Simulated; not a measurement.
Crystal: TaP.

```
CELL_PARAMETERS angstrom
-1.66250 1.66250 5.70070
1.66250 -1.66250 5.70070
1.66250 1.66250 -5.70070
ATOMIC_POSITIONS crystal
Ta 0.74958 0.74958 0.00000
Ta 0.49958 0.99958 0.50000
P 0.16642 0.16642 0.00000
P 0.91642 0.41642 0.50000
```

The cell is a database's computed one.

Base run:

* Program: an electronic-structure code
* Functional: PBE
* Potentials or basis: built-in PAW
* Cutoff: 420 eV (not typed: the program's choice for these potentials)
* k mesh: 11 × 11 × 11
* Occupations: gaussian, width 0.012 eV
* Spin: no spin polarisation

Its results: band gap on the k mesh none (metal or under the smearing width); pressure 1.7 GPa; largest force 0.013 eV/Å.

Question: The run is repeated on the same cell with these changes: functional from PBE to r2SCAN; cutoff from 420 eV (not typed: the program's choice for these potentials) to 500 eV (not typed: the program's choice for these potentials); occupations from gaussian, width 0.012 eV to fermi-dirac, width 0.05 eV. What comes out?

Answer: Band gap on the k mesh none (metal or under the smearing width); pressure -0.3 GPa; largest force 0.007 eV/Å.

Caveats: spin-orbit coupling is left out, which moves the levels of the heavy elements (some runs); the PAW data sets come from PBE, with cores solved anew for the run's functional, which leaves a small shift of forces and pressure (some runs).

Wall times with 4 atoms in the input: PBE single point, 12 s; r2SCAN band structure, 59 s. They ran on one thread of Intel Xeon at 2.3 GHz. Launch command: `dft run input.yaml --threads 1 --pin off --max-ram 3584MiB --backend cpu --events-out ev --progress --plain --runs-dir out`. Each time covers all that its run computed. The hosts were shared, so the times are rough. The program was a development build.
